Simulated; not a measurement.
# SrC₂: do energies and stresses tell the same story?

Method: DFT PBEsol, scalar-relativistic, plane waves, PAW.

Cutoff 420 eV; k points 10×10×10 on the computed 3-atom cell (Γ-centred); Gaussian smearing, width 0.02 eV; no spin polarisation.

Relaxed cell: I4/mmm, a = 4.050 Å, b = 4.050 Å, c = 6.744 Å, α = 90.00°, β = 90.00°, γ = 90.00°, 3 atoms in the primitive cell. Whether it is the stable form of this composition wasn't checked.

Energies at zero smearing and pressures from the stress tensor, at volumes with shape and atoms relaxed:
```json
{"V (Å³/atom)": "17.331", "E − E(first) (meV/atom)": "0.00", "P (GPa)": "3.66"}
{"V (Å³/atom)": "17.884", "E − E(first) (meV/atom)": "-9.13", "P (GPa)": "1.68"}
{"V (Å³/atom)": "18.437", "E − E(first) (meV/atom)": "-11.94", "P (GPa)": "0.00"}
{"V (Å³/atom)": "18.991", "E − E(first) (meV/atom)": "-9.42", "P (GPa)": "-1.43"}
{"V (Å³/atom)": "19.544", "E − E(first) (meV/atom)": "-2.35", "P (GPa)": "-2.63"}
```

Q: Check P = −dE/dV between neighbouring volumes, and get the bulk modulus from the pressures alone.

A: With 1 eV/Å³ = 160.2 GPa:
```json
{"middle V (Å³/atom)": "17.608", "−ΔE/ΔV (GPa)": "2.645", "mean P (GPa)": "2.672"}
{"middle V (Å³/atom)": "18.161", "−ΔE/ΔV (GPa)": "0.814", "mean P (GPa)": "0.838"}
{"middle V (Å³/atom)": "18.714", "−ΔE/ΔV (GPa)": "-0.730", "mean P (GPa)": "-0.716"}
{"middle V (Å³/atom)": "19.267", "−ΔE/ΔV (GPa)": "-2.048", "mean P (GPa)": "-2.031"}
```

The two differ by 0.03 GPa at most. The mean of two end pressures misses the average over a step by about ΔV² P″/12, up to 0.03 GPa here; with that taken off 0.01 GPa remains. Around V = 18.437 Å³/atom, the two neighbours give B = −V ΔP/ΔV = 18.437 × 3.11 / 1.106 = 51.8 GPa, against B0 = 51.5 GPa from the Birch–Murnaghan fit of the energies.

Wall-clock times with 3 atoms in the input, where recorded: PBEsol fixed-volume relaxation (4 runs), 19 to 20 s each on one thread of Arm Neoverse V2; PBEsol cell relaxation, 35 s on one thread of Arm Neoverse N1; PBEsol single point, 35 s on one thread of Arm Neoverse V2. Launch command of the longest: `dft run input.yaml --threads 1 --pin off --max-ram 2560MiB --backend cpu --events-out ev --progress --plain --runs-dir out`. Each time covers all that its run computed. The hosts were shared, so the times are rough. The program was a development build.
